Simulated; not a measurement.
Compressing Zr₂Zn

Method: DFT PBE, scalar-relativistic, plane waves, PAW. Run with 420 eV cutoff, 18×18×18 k-mesh, Gaussian smearing of 0.10 eV, no spin polarisation.

Starting point, cell and atoms relaxed:

```
CELL_PARAMETERS angstrom
-1.64673 1.64673 5.67423
1.64673 -1.64673 5.67423
1.64673 1.64673 -5.67423
ATOMIC_POSITIONS crystal
Zr 0.65669 0.65669 0.00000
Zr 0.34331 0.34331 0.00000
Zn 0.00000 0.00000 0.00000
```

Cell and atoms are relaxed at each pressure within the symmetry of the start, at zero temperature, so transitions that lower the symmetry aren't seen. The k-mesh given is that at zero pressure and may differ at others. a, b and c are the lengths of the cell vectors above.

| P (GPa) | V (Å³/atom) | V/V0 | a (Å) | b (Å) | c (Å) |
| --- | --- | --- | --- | --- | --- |
| -3 | 21.21 | 1.034 | 6.205 | 6.205 | 6.205 |
| 0 | 20.52 | 1.000 | 6.134 | 6.134 | 6.134 |
| 3 | 19.93 | 0.971 | 6.072 | 6.072 | 6.072 |
| 8 | 19.11 | 0.931 | 5.983 | 5.983 | 5.983 |
| 15 | 18.17 | 0.886 | 5.824 | 5.824 | 5.824 |

Q: What bulk modulus and pressure derivative fit these points?

A: A third-order Birch–Murnaghan fit gives B0 = 98 GPa and B0' = 3.8.

Cost: 5 of the runs behind this (inputs of 3 atoms) needed 43 s to 3.3 min of wall time each (median 1.9 min), on 1 to 4 threads of Intel Xeon at 2.3 GHz (where recorded). For example: PBE cell relaxation, 43 s on 4 threads. Some hosts were shared, so the times are rough. The program was a development build.
